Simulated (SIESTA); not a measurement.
**HfS3 under changes of volume**

One of the cells (20.993 Å³/atom); the others are scaled copies at fixed shape and fractional positions:

```
Hf S
1.0
     5.13401    0.00000    0.00000
     0.00000    3.59888    0.00000
    -1.20588    0.00000    9.08945
Hf S
2 6
Direct
  0.71442 0.25000 0.34864
  0.28558 0.75000 0.65136
  0.47284 0.75000 0.17805
  0.52716 0.25000 0.82195
  0.76230 0.75000 0.55190
  0.23770 0.25000 0.44810
  0.12427 0.25000 0.82182
  0.87573 0.75000 0.17818
```

The cell is a database's computed one.

```yaml
Program: SIESTA 5.4.2
Functional: LDA
Potentials_or_basis: PseudoDojo 0.4 standard (LDA files)
Basis: DZP (energy shift 0.003 Ry; two zetas on semicore shells)
Grid_cutoff: 800 Ry
Energy_shift: 0.003 Ry
k_mesh: 4 × 5 × 2
Occupations: fermi-dirac, width 0.05 eV
Spin: no spin polarisation
```

| volume (Å³/atom) | energy over the lowest point (meV/atom) | pressure (GPa) | gap on the mesh (eV) | largest force (eV/Å) |
| --- | --- | --- | --- | --- |
| 19.733 | 5.78 | 3.5 | 0.73 | 1.544 |
| 20.153 | 0.00 | 1.0 | 0.78 | 1.180 |
| 20.573 | 0.42 | -1.3 | 0.83 | 0.852 |
| 20.993 | 6.39 | -3.3 | 0.87 | 0.581 |
| 21.413 | 17.36 | -5.1 | 0.91 | 0.412 |
| 21.833 | ? | ? | ? | ? |
| 22.252 | 52.27 | -8.1 | 0.97 | 0.576 |

**Question.** What does the run at 21.833 Å³/atom give?

**Answer.** Energy over the lowest point 32.81 meV/atom; pressure -6.7 GPa; gap on the mesh 0.94 eV; largest force 0.423 eV/Å.

Worked out: A Birch-Murnaghan fit of order 3 (a polynomial in V^(-2/3)) to the other rows has its minimum at 20.33 Å³/atom with B0 = V·E''(V) = 109 GPa and B' = 4.2 at fixed shape and positions, which overstates the stiffness. It gives 32.82 meV/atom at 21.833 Å³/atom, against the run's 32.81, and -dE/dV = -6.7 GPa, against -6.7. A parabola through the other rows of the gap, of slope 1.6 eV per unit of ln V there, gives 0.94 eV, against the run's 0.94.

Energies are extrapolated to zero smearing.

Caveats: short orbitals over semicore shells can move pressures by several GPa; spin-orbit coupling is left out, which moves the levels of the heavy elements; an odd mesh through Γ misses points on the zone boundary, where band edges often lie; the basis of atomic orbitals isn't converged, which shifts pressures, moduli and gaps; forces of over 1 eV/Å show positions far from the minimum, so gaps and moduli don't describe the material at rest (some runs).

Run times: 7 timed runs behind this (LDA single point; inputs of 8 atoms) needed 84 to 93 s of wall time each (median 89 s), on one thread of AMD EPYC 9R45 (Zen 5). Launch command of the longest: `siesta HfS3.fdf > HfS3.out 2>&1`. The hosts were shared, so the times are rough.
